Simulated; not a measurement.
# NbW: under pressure

The task here is to estimate one member of a computed series from the others.

Program: an electronic-structure code. Level of theory: DFT PBE, scalar-relativistic, plane waves, PAW. These are calculated values, not measurements.

1 further run of the same task is left out (set aside as unsound or not needed).

## The system as given

Symmetry: Cmmm, No. 65, orthorhombic system. Conventional cell: a = 3.228 Å, b = 4.561 Å, c = 4.601 Å, α = 90.00°, β = 90.00°, γ = 90.00°. Nb (site symmetry mmm) is surrounded by 4 Nb at 2.79 Å and 4 W at 2.81 Å. W (site symmetry mmm) has 4 W at 2.79 Å and 4 Nb at 2.81 Å as nearest neighbours.

Coordinates:

```
CELL_PARAMETERS angstrom
1.61380 -2.28027 0.00000
1.61380 2.28027 0.00000
0.00000 0.00000 4.60118
ATOMIC_POSITIONS crystal
Nb 0.00000 0.00000 0.00000
W 0.50000 0.50000 0.50000
```

It goes back to an entry of the Materials Project, which need not be the stable form.

This cell was relaxed beforehand with the same method: volume 16.93 Å³/atom, gap on the mesh none (metal).

The first run:

input.yaml reads:

```yaml
crystal:
  lattice:
    - [1.6242444454, -2.2950300422, 0.0]
    - [1.6242444454, 2.2950300422, 0.0]
    - [0.0, 0.0, 4.63097071]
  atoms:
    - { symbol: Nb, position: [0.0, 0.0, 0.0] }
    - { symbol: W, position: [0.5, 0.5, 0.5] }
basis:
  ecutwfc: 420
kpoints:
  mp_grid: { grid: [16, 16, 10] }
hamiltonian:
  xc: pbe
scf:
  occupations: { method: gaussian, width: 0.1 }
output:
  forces: true
  stress: true
  eigenvalues: true
relax:
  adjacent_minimum: "off"
  f_tol: 0.008
  max_steps: 50
  cell: { stress_tol: 0.08, p_target: -2.0 }
```

Among the steps run: Target pressure -2 GPa; 2 GPa; Relaxing at 5 GPa; 10 GPa; 20 GPa; Target pressure 40 GPa.

One table of the session follows, with a row left open; its other results are not shown here.

Lengths are those of the vectors of the cell that was run:

```
P (GPa)  V (Å³/atom)  a (Å)  b (Å)  c (Å)  ΔH (eV/atom)
     -2        17.08  2.802  2.802  4.614        -0.212
      0        16.93  2.794  2.794  4.601         0.000
      2            ?      ?      ?      ?             ?
      5        16.59  2.775  2.775  4.569         0.523
     10        16.28  2.758  2.758  4.540         1.036
     20        15.73  2.727  2.727  4.488         2.034
     40        14.86  2.677  2.677  4.400         3.941
```

Q: Estimate the row for P (GPa) = 2 from the others.

Worked estimate for «V (Å³/atom)». A straight line through the neighbours (0, 16.93) and (5, 16.59) gives 16.93 + (16.59 − 16.93) × (2 − 0) / (5 − 0) = 16.79; a parabola fitted to 4 rows on both sides gives 16.79.

**Answer.** V (Å³/atom): 16.79; a (Å): 2.786; b (Å): 2.786; c (Å): 4.588; ΔH (eV/atom): 0.210. In «V (Å³/atom)» the line misses by 0.00 and the parabola by 0.00.

ΔH is E + PV over the energy at zero pressure; a, b and c are the vectors of the computed cell. 

To keep in mind: Other structures may take over in this range; these runs cannot find them.

Cost: 7 timed runs behind this (inputs of 2 atoms) took 54 to 87 s of wall time each (median 65 s), on one thread (processor not recorded). For example: PBE cell relaxation, 87 s. The program was a development build.
